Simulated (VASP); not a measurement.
# CdAs2 (I4_122) in VASP: notebook

The runs below take CdAs2 through band structure, with LDA.

Program: VASP 6.6.1. These are calculated values, not measurements. Logs are shortened: lines on timing, memory, paths and dates and some standing lists are left out, and cuts for length are marked.

## Step 1: Starting point

The structure is tetragonal, space group I4_122 (No. 98). The conventional cell has a = 8.038 Å, b = 8.038 Å, c = 4.726 Å, α = 90.00°, β = 90.00°, γ = 90.00°. Cd (site symmetry 222) is surrounded by 4 As at 2.72 Å. As (site symmetry 2) is surrounded by 2 As at 2.44 Å and 2 Cd at 2.72 Å.

The cell is a database's computed one.

## Step 2: Band structure, LDA, spin-orbit coupling, no magnetisation

File INCAR:

```
ALGO = Normal
EDIFF = 1E-6
ENCUT = 520
GGA = CA
GGA_COMPAT = False
ISIF = 2
ISMEAR = 0
KPAR = 4
LASPH = True
LCHARG = False
LORBIT = 11
LREAL = False
LSORBIT = True
LWAVE = False
MAGMOM = 0 0 0 0 0 0 0 0 0 0 0 0 0 0 0 0 0 0
NELM = 80
PREC = Accurate
SIGMA = 0.02
```

File KPOINTS:

```
k-points
0
Gamma
  6 6 6
```

File POSCAR:

```
CdAs2
1.0
   -4.0190588514      4.0190588514      2.3628173524
    4.0190588514     -4.0190588514      2.3628173524
    4.0190588514      4.0190588514     -2.3628173524
Cd As
2 4
Direct
    0.0000000000      0.0000000000      0.0000000000
    0.7500000000      0.2500000000      0.5000000000
    0.4367069200      0.6250000000      0.3117069200
    0.8750000000      0.6867069200      0.3117069200
    0.3132930800      0.1250000000      0.6882930800
    0.3750000000      0.5632930800      0.6882930800
```

File KPOINTS_OPT:

```
path GXMGZPNZ1M,XP
15
line-mode
reciprocal
 0.0000000000  0.0000000000  0.0000000000  G
 0.0000000000  0.0000000000  0.5000000000  X

 0.0000000000  0.0000000000  0.5000000000  X
-0.5000000000  0.5000000000  0.5000000000  M

-0.5000000000  0.5000000000  0.5000000000  M
 0.0000000000  0.0000000000  0.0000000000  G

 0.0000000000  0.0000000000  0.0000000000  G
 0.3364075280  0.3364075280 -0.3364075280  Z

 0.3364075280  0.3364075280 -0.3364075280  Z
 0.2500000000  0.2500000000  0.2500000000  P

 0.2500000000  0.2500000000  0.2500000000  P
 0.0000000000  0.5000000000  0.0000000000  N

 0.0000000000  0.5000000000  0.0000000000  N
-0.3364075280  0.6635924720  0.3364075280  Z1

-0.3364075280  0.6635924720  0.3364075280  Z1
-0.5000000000  0.5000000000  0.5000000000  M

 0.0000000000  0.0000000000  0.5000000000  X
 0.2500000000  0.2500000000  0.2500000000  P
```

Potentials or basis: VASP PAW LDA potentials, release 64 (Cd, As).

The run is started by

```bash
> cat potpaw_LDA.64/Cd/POTCAR potpaw_LDA.64/As/POTCAR > POTCAR
> mpirun -np 4 vasp_ncl > vasp.out
```

OUTCAR:

```text
EDIFF = 1E-6
   ENCUT = 520
   GGA = CA
   ISIF = 2
   ISMEAR = 0
   LASPH = True
   LORBIT = 11
   LREAL = False
   LSORBIT = True
   NELM = 80
   PREC = Accurate

 ion  position               nearest neighbor table
   1  0.000  0.000  0.000-   3 2.72   4 2.72   5 2.72   6 2.72
   2  0.750  0.250  0.500-   6 2.72   4 2.72   5 2.72   3 2.72
   3  0.437  0.625  0.312-   4 2.44   6 2.44   2 2.72   1 2.72
   4  0.875  0.687  0.312-   3 2.44   5 2.44   1 2.72   2 2.72
   5  0.313  0.125  0.688-   6 2.44   4 2.44   1 2.72   2 2.72
   6  0.375  0.563  0.688-   5 2.44   3 2.44   1 2.72   2 2.72

  LATTYP: Found a body centered tetragonal cell.
 ALAT       =     8.0381177028
 C/A-ratio  =     0.5879031484

  Lattice vectors:

 A1 = (  -4.0190588514,   4.0190588514,   2.3628173524)
 A2 = (   4.0190588514,  -4.0190588514,   2.3628173524)
 A3 = (   4.0190588514,   4.0190588514,  -2.3628173524)

Analysis of symmetry for initial positions (statically):
=====================================================================
 Subroutine PRICEL returns:
 Original cell was already a primitive cell.

 Routine SETGRP: Setting up the symmetry group for a
 body centered tetragonal supercell.

 Subroutine GETGRP returns: Found  8 space group operations
 (whereof  4 operations were pure point group operations)
 out of a pool of 16 trial point group operations.

The static configuration has the point symmetry D_2 .
 The point group associated with its full space group is D_4 .

Analysis of symmetry for dynamics (positions and initial velocities):
=====================================================================
 Subroutine PRICEL returns:
 Original cell was already a primitive cell.

 Routine SETGRP: Setting up the symmetry group for a
 body centered tetragonal supercell.

 Subroutine GETGRP returns: Found  8 space group operations
 (whereof  4 operations were pure point group operations)
 out of a pool of 16 trial point group operations.

The dynamic configuration has the point symmetry D_2 .
 The point group associated with its full space group is D_4 .

[... 1516 lines left out ...]
 -----------------------------------------------------------------------------
  energy-cutoff  :      520.00
  volume of cell :      152.66
      direct lattice vectors                 reciprocal lattice vectors
    -4.019058851  4.019058851  2.362817352     0.000000000  0.124407235  0.211611786
     4.019058851 -4.019058851  2.362817352     0.124407235  0.000000000  0.211611786
     4.019058851  4.019058851 -2.362817352     0.124407235  0.124407235  0.000000000

 POSITION                                       TOTAL-FORCE (eV/Angst)
 -----------------------------------------------------------------------------------
      0.00000      0.00000      0.00000        -0.000000      0.000000     -0.000000
      0.00000      4.01906      1.18141        -0.000000      0.000000      0.000000
      2.00953      0.49601      1.77211        -0.000000     -0.048102      0.000000
      0.49601      2.00953      2.95352        -0.048102      0.000000      0.000000
      2.00953      3.52305     -0.59070        -0.000000      0.048102     -0.000000
      3.52305      2.00953      0.59070         0.048102      0.000000     -0.000000
 -----------------------------------------------------------------------------------
    total drift:                                0.000000     -0.000000     -0.000000

  FREE ENERGIE OF THE ION-ELECTRON SYSTEM (eV)
  ---------------------------------------------------
  free  energy   TOTEN  =       -24.8149964990 eV

  energy  without entropy=      -24.8149964697  energy(sigma->0) =      -24.81499648

 Spin-Orbit-Coupling matrix elements

 Ion:    1  E_soc:     -0.0607004
 l=   1
     0.0000000    -0.0027981    -0.0027044
    -0.0027981     0.0000000    -0.0027981
    -0.0027044    -0.0027981     0.0000000
 l=   2
     0.0000000    -0.0014661     0.0000000    -0.0014661    -0.0058609
    -0.0014661     0.0000000    -0.0044311    -0.0014729    -0.0014607
     0.0000000    -0.0044311     0.0000000    -0.0044311     0.0000000
    -0.0014661    -0.0014729    -0.0044311     0.0000000    -0.0014607
    -0.0058609    -0.0014607     0.0000000    -0.0014607     0.0000000
 l=   3
     0.0000000     0.0000000     0.0000000     0.0000000     0.0000000     0.0000000     0.0000000
     0.0000000     0.0000000     0.0000000     0.0000000     0.0000000     0.0000000     0.0000000
     0.0000000     0.0000000     0.0000000     0.0000000     0.0000000     0.0000000     0.0000000
     0.0000000     0.0000000     0.0000000     0.0000000     0.0000000     0.0000000     0.0000000
[... 89 lines left out ...]
 l=   2
     0.0000000    -0.0000029     0.0000000    -0.0000014    -0.0000011
    -0.0000029     0.0000000    -0.0000010    -0.0000027    -0.0000004
     0.0000000    -0.0000010     0.0000000    -0.0000004     0.0000000
    -0.0000014    -0.0000027    -0.0000004     0.0000000    -0.0000007
    -0.0000011    -0.0000004     0.0000000    -0.0000007     0.0000000
 l=   3
     0.0000000     0.0000000     0.0000000     0.0000000     0.0000000     0.0000000     0.0000000
     0.0000000     0.0000000     0.0000000     0.0000000     0.0000000     0.0000000     0.0000000
     0.0000000     0.0000000     0.0000000     0.0000000     0.0000000     0.0000000     0.0000000
     0.0000000     0.0000000     0.0000000     0.0000000     0.0000000     0.0000000     0.0000000
     0.0000000     0.0000000     0.0000000     0.0000000     0.0000000     0.0000000     0.0000000
     0.0000000     0.0000000     0.0000000     0.0000000     0.0000000     0.0000000     0.0000000
     0.0000000     0.0000000     0.0000000     0.0000000     0.0000000     0.0000000     0.0000000

 total charge

# of ion       s       p       d       tot
------------------------------------------
    1        0.507   0.291   9.511  10.309
    2        0.507   0.291   9.511  10.309
    3        1.263   1.451   0.041   2.755
    4        1.263   1.451   0.041   2.755
    5        1.263   1.451   0.041   2.755
    6        1.263   1.451   0.041   2.755
--------------------------------------------------
tot          6.067   6.388  19.186  31.640

 magnetization (x)

# of ion       s       p       d       tot
------------------------------------------
    1       -0.000  -0.000  -0.000  -0.000
    2        0.000   0.000   0.000   0.000
    3        0.000   0.000   0.000   0.000
    4       -0.000  -0.000   0.000  -0.000
    5       -0.000   0.000   0.000  -0.000
    6        0.000   0.000  -0.000   0.000
--------------------------------------------------
tot          0.000   0.000   0.000   0.000

 magnetization (y)

# of ion       s       p       d       tot
------------------------------------------
    1        0.000   0.000   0.000   0.000
    2       -0.000  -0.000  -0.000  -0.000
    3       -0.000  -0.000   0.000  -0.000
    4        0.000   0.000  -0.000   0.000
    5        0.000   0.000  -0.000   0.000
    6       -0.000   0.000   0.000  -0.000
--------------------------------------------------
tot         -0.000  -0.000  -0.000  -0.000

 magnetization (z)

# of ion       s       p       d       tot
------------------------------------------
    1        0.000   0.000   0.000   0.000
    2        0.000  -0.000  -0.000  -0.000
    3       -0.000   0.000  -0.000  -0.000
    4        0.000  -0.000  -0.000  -0.000
    5        0.000   0.000   0.000   0.000
    6        0.000   0.000   0.000   0.000
--------------------------------------------------
tot          0.000   0.000  -0.000   0.000
```

OSZICAR:

```text
N       E                     dE             d eps       ncg     rms          rms(c)
DAV:   1     0.276400175695E+03    0.27640E+03   -0.19869E+04  3744   0.150E+03
DAV:   2    -0.492234871875E+01   -0.28132E+03   -0.27438E+03  4148   0.338E+02
DAV:   3    -0.252535189109E+02   -0.20331E+02   -0.20103E+02  4328   0.872E+01
[... 43 lines left out ...]
       N       E                     dE             ncg
DAV:   1     0.135534751429E+05   -0.21404E+05     2808
DAV:   2     0.597619400776E+04   -0.75773E+04     3124
DAV:   3     0.542640961766E+04   -0.54978E+03     3260
DAV:   4     0.541345833931E+04   -0.12951E+02     3292
DAV:   5     0.541318293215E+04   -0.27541E+00     3308
DAV:   6     0.541317356996E+04   -0.93622E-02     3368
DAV:   7     0.541317329870E+04   -0.27126E-03     3400
DAV:   8     0.541317329060E+04   -0.80977E-05     2792
DAV:   9     0.541317329022E+04   -0.37865E-06     2148
```

Wall time 8.3 min (4 MPI ranks of Intel Xeon 6975P-C (Granite Rapids), shared host); peak memory 1 GiB.

What came out:

```
Free energy                                           : -24.8150 eV
Pressure                                              : -2.7 GPa
Largest force                                         : 0.048 eV/Å
Valence electrons inside the program's atomic spheres : Cd 10.31; As 2.75
```

Forces in eV/Å, atoms in the order of the input:
```
Cd   0.000  0.000  0.000
Cd   0.000  0.000  0.000
As   0.000 -0.048  0.000
As  -0.048  0.000  0.000
As   0.000  0.048  0.000
As   0.048  0.000  0.000
```

Stress tensor (GPa, compression positive):
```
-2.40  0.00  0.00
 0.00 -2.40  0.00
 0.00  0.00 -3.26
```

## Step 3: Band structure, LDA

POSCAR is that of step 2.

File INCAR.step1:

```
SYSTEM = CdAs2
PREC = Accurate
ENCUT = 520
EDIFF = 1E-7
ISMEAR = 0
SIGMA = 0.02
LREAL = .False.
LASPH = .True.
NELM = 100
ALGO = Normal
ISIF = 2
LWAVE = .False.
LCHARG = .True.
GGA = CA
NBANDS = 31
KPAR = 2
```

File KPOINTS.step1:

```
Automatic mesh
0
Gamma
  8 8 8
  0 0 0
```

File INCAR.step2:

```
SYSTEM = CdAs2
PREC = Accurate
ENCUT = 520
EDIFF = 1E-7
ISMEAR = 0
SIGMA = 0.05
LREAL = .False.
LASPH = .True.
NELM = 100
ALGO = Normal
ISIF = 2
LWAVE = .False.
LCHARG = .False.
GGA = CA
NBANDS = 31
ICHARG = 11
KPAR = 2
```

File KPOINTS.step2:

```
path GXMGZPNZ1M,XP
20
line-mode
reciprocal
 0.0000000000  0.0000000000  0.0000000000  G
 0.0000000000  0.0000000000  0.5000000000  X

 0.0000000000  0.0000000000  0.5000000000  X
-0.5000000000  0.5000000000  0.5000000000  M

-0.5000000000  0.5000000000  0.5000000000  M
 0.0000000000  0.0000000000  0.0000000000  G

 0.0000000000  0.0000000000  0.0000000000  G
 0.3364075280  0.3364075280 -0.3364075280  Z

 0.3364075280  0.3364075280 -0.3364075280  Z
 0.2500000000  0.2500000000  0.2500000000  P

 0.2500000000  0.2500000000  0.2500000000  P
 0.0000000000  0.5000000000  0.0000000000  N

 0.0000000000  0.5000000000  0.0000000000  N
-0.3364075280  0.6635924720  0.3364075280  Z1

-0.3364075280  0.6635924720  0.3364075280  Z1
-0.5000000000  0.5000000000  0.5000000000  M

 0.0000000000  0.0000000000  0.5000000000  X
 0.2500000000  0.2500000000  0.2500000000  P
```

Potentials or basis: VASP PAW LDA potentials, release 64 (Cd, As).

The run is started by

```bash
> cat potpaw_LDA.64/Cd/POTCAR potpaw_LDA.64/As/POTCAR > POTCAR
> cp INCAR.step1 INCAR
> cp KPOINTS.step1 KPOINTS
> mpirun -np 2 vasp_std > vasp.out
> cp INCAR.step2 INCAR
> cp KPOINTS.step2 KPOINTS
> mpirun -np 2 vasp_std > vasp.out
```

OUTCAR:

```text
SYSTEM = CdAs2
   PREC = Accurate
   ENCUT = 520
   EDIFF = 1E-7
   ISMEAR = 0
   LREAL = .False.
   LASPH = .True.
   NELM = 100
   ISIF = 2
   GGA = CA
   ICHARG = 11

 ion  position               nearest neighbor table
   1  0.000  0.000  0.000-   3 2.72   4 2.72   5 2.72   6 2.72
   2  0.750  0.250  0.500-   6 2.72   4 2.72   5 2.72   3 2.72
   3  0.437  0.625  0.312-   4 2.44   6 2.44   2 2.72   1 2.72
   4  0.875  0.687  0.312-   3 2.44   5 2.44   1 2.72   2 2.72
   5  0.313  0.125  0.688-   6 2.44   4 2.44   1 2.72   2 2.72
[... 1020 lines left out ...]
  -------------------------------------------------------------------------------------
  Total       -2.1773405     -2.1773405     -2.2075660      0.0000000      0.0000000      0.0000000
  in kB      -22.8506235    -22.8506235    -23.1678320      0.0000000      0.0000000      0.0000000
  external PRESSURE =     -22.9563597 kB  Pullay stress =       0.0000000 kB

 VOLUME and BASIS-vectors are now :
 -----------------------------------------------------------------------------
  energy-cutoff  :      520.00
  volume of cell :      152.66
      direct lattice vectors                 reciprocal lattice vectors
    -4.019058851  4.019058851  2.362817352     0.000000000  0.124407235  0.211611786
     4.019058851 -4.019058851  2.362817352     0.124407235  0.000000000  0.211611786
     4.019058851  4.019058851 -2.362817352     0.124407235  0.124407235  0.000000000

 POSITION                                       TOTAL-FORCE (eV/Angst)
 -----------------------------------------------------------------------------------
      0.00000      0.00000      0.00000        -0.000000      0.000000     -0.000000
      0.00000      4.01906      1.18141        -0.000000      0.000000     -0.000000
      2.00953      0.49601      1.77211        -0.000000      0.287366      0.000000
      0.49601      2.00953      2.95352         0.287366      0.000000      0.000000
      2.00953      3.52305     -0.59070        -0.000000     -0.287366      0.000000
      3.52305      2.00953      0.59070        -0.287366      0.000000      0.000000
 -----------------------------------------------------------------------------------
    total drift:                                0.000000     -0.000000      0.000000

  FREE ENERGIE OF THE ION-ELECTRON SYSTEM (eV)
  ---------------------------------------------------
  free  energy   TOTEN  =       -23.8080292638 eV

  energy  without entropy=      -23.8076826903  energy(sigma->0) =      -23.80785598
```

OUTCAR.step1:

```text
SYSTEM = CdAs2
   PREC = Accurate
   ENCUT = 520
   EDIFF = 1E-7
   ISMEAR = 0
   LREAL = .False.
[... 1058 lines left out ...]
      0.49601      2.00953      2.95352        -0.046667      0.000000      0.000000
      2.00953      3.52305     -0.59070         0.000000      0.046667     -0.000000
      3.52305      2.00953      0.59070         0.046667      0.000000     -0.000000
 -----------------------------------------------------------------------------------
    total drift:                                0.000000     -0.000000     -0.000000

  FREE ENERGIE OF THE ION-ELECTRON SYSTEM (eV)
  ---------------------------------------------------
  free  energy   TOTEN  =       -24.7070055119 eV

  energy  without entropy=      -24.7070055115  energy(sigma->0) =      -24.70700551
```

OSZICAR.step1:

```text
N       E                     dE             d eps       ncg     rms          rms(c)
DAV:   1     0.261141371217E+03    0.26114E+03   -0.19896E+04  3666   0.125E+03
DAV:   2    -0.922203168796E+01   -0.27036E+03   -0.25935E+03  4107   0.292E+02
DAV:   3    -0.253447722784E+02   -0.16123E+02   -0.15966E+02  4438   0.701E+01
DAV:   4    -0.255318552534E+02   -0.18708E+00   -0.18697E+00  3973   0.705E+00
DAV:   5    -0.255336413261E+02   -0.17861E-02   -0.17860E-02  4513   0.653E-01    0.740E+00
DAV:   6    -0.247974048560E+02    0.73624E+00   -0.14105E+00  4161   0.114E+01    0.583E+00
DAV:   7    -0.247168527643E+02    0.80552E-01   -0.51929E-01  4275   0.352E+00    0.243E+00
DAV:   8    -0.247087471817E+02    0.81056E-02   -0.63879E-02  4022   0.248E+00    0.419E-01
DAV:   9    -0.247073630512E+02    0.13841E-02   -0.11187E-02  4267   0.114E+00    0.102E-01
DAV:  10    -0.247070303415E+02    0.33271E-03   -0.95602E-04  4134   0.321E-01    0.544E-02
DAV:  11    -0.247070300817E+02    0.25989E-06   -0.73686E-04  4541   0.210E-01    0.254E-02
DAV:  12    -0.247070058829E+02    0.24199E-04   -0.13321E-04  3969   0.101E-01    0.992E-03
DAV:  13    -0.247070055721E+02    0.31080E-06   -0.12360E-05  4260   0.188E-02    0.270E-03
DAV:  14    -0.247070054997E+02    0.72371E-07   -0.10750E-06  4214   0.447E-03    0.728E-04
DAV:  15    -0.247070055119E+02   -0.12165E-07   -0.52428E-08  2389   0.134E-03
   1 F= -.24707006E+02 E0= -.24707006E+02  d E =-.405400E-09
```

Wall time 6.9 min (2 MPI ranks of Intel Xeon Platinum 8488C (Sapphire Rapids), shared host); peak memory 0.73 GiB.

What came out:

* Band gap on the k mesh: 0.14 eV, indirect (least direct gap 0.75 eV)
* Band gap along the path: 0.12 eV, indirect (least direct gap 0.73 eV)

Levels at the corners of the path, in eV from the valence-band top:
```tsv
point	band 18	band 19	band 20	band 21	band 22	band 23	band 24	band 25	band 26	band 27
Γ	-2.49	-2.04	-2.00	-0.85	-0.85	0.14	2.92	3.16	3.16	4.49
X	-2.42	-1.92	-1.51	-1.28	-0.62	1.48	1.96	2.00	3.13	4.21
X	-2.42	-1.92	-1.51	-1.28	-0.62	1.48	1.96	2.00	3.13	4.21
M	-1.43	-0.81	-0.81	-0.41	0.00	0.75	1.61	1.61	2.72	2.72
M	-1.43	-0.81	-0.81	-0.41	0.00	0.75	1.61	1.61	2.72	2.72
Γ	-2.49	-2.04	-2.00	-0.85	-0.85	0.14	2.92	3.16	3.16	4.49
Γ	-2.49	-2.04	-2.00	-0.85	-0.85	0.14	2.92	3.16	3.16	4.49
Z	-2.69	-1.90	-0.83	-0.82	-0.71	0.14	2.26	3.06	3.09	3.41
Z	-2.69	-1.90	-0.83	-0.82	-0.71	0.14	2.26	3.06	3.09	3.41
P	-3.29	-1.95	-1.95	-0.61	-0.61	2.23	2.23	2.76	2.76	4.34
P	-3.29	-1.95	-1.95	-0.61	-0.61	2.23	2.23	2.76	2.76	4.34
N	-2.39	-2.28	-1.60	-1.16	-0.76	1.98	2.45	2.65	3.80	3.94
N	-2.39	-2.28	-1.60	-1.16	-0.76	1.98	2.45	2.65	3.80	3.94
Z1	-2.69	-1.90	-0.83	-0.82	-0.71	0.14	2.26	3.06	3.09	3.41
Z1	-2.69	-1.90	-0.83	-0.82	-0.71	0.14	2.26	3.06	3.09	3.41
M	-1.43	-0.81	-0.81	-0.41	0.00	0.75	1.61	1.61	2.72	2.72
X	-2.42	-1.92	-1.51	-1.28	-0.62	1.48	1.96	2.00	3.13	4.21
P	-3.29	-1.95	-1.95	-0.61	-0.61	2.23	2.23	2.76	2.76	4.34
```

Caveat: the log is that of the step along the path at fixed density, whose energy, stress, charges and moments have no meaning.

## Step 4: For comparison

An earlier run on the cell as given: functional PBEsol; potentials or basis VASP PAW PBE potentials, release 64 (Cd, As); cutoff 520 eV; k mesh 7 × 7 × 7; occupations fermi-dirac, width 0.05 eV; no spin polarisation.

* Pressure: -0.9 GPa
* Largest force: 0.145 eV/Å
* Band gap on the k mesh: 0.24 eV, indirect (least direct gap 1.04 eV)

## Step 5: The runs side by side

```csv
task,level,potentials or basis,spin,k mesh,smearing,gap on the mesh (eV),pressure (GPa),largest force (eV/Å)
band structure,LDA,"VASP PAW LDA potentials, release 64 (Cd, As)","SOC, no magnetisation",6 × 6 × 6,gaussian 0.02 eV,-,-2.7,0.05
band structure,LDA,"VASP PAW LDA potentials, release 64 (Cd, As)",off,8 × 8 × 8,gaussian 0.02 eV,0.14,-,-
single point,PBEsol,"VASP PAW PBE potentials, release 64 (Cd, As)",off,7 × 7 × 7,fermi-dirac 0.05 eV,0.24,-0.9,0.14
```

Alike in all rows: cell as given; cutoff (eV) 520.

Caveats: the PAW data sets were made with another functional, which shifts forces and pressure a little (some runs); an odd mesh through Γ misses points on the zone boundary, where band edges often lie (some runs).

Total energies depend on the potentials used, so only differences within one code and one set of settings carry meaning.
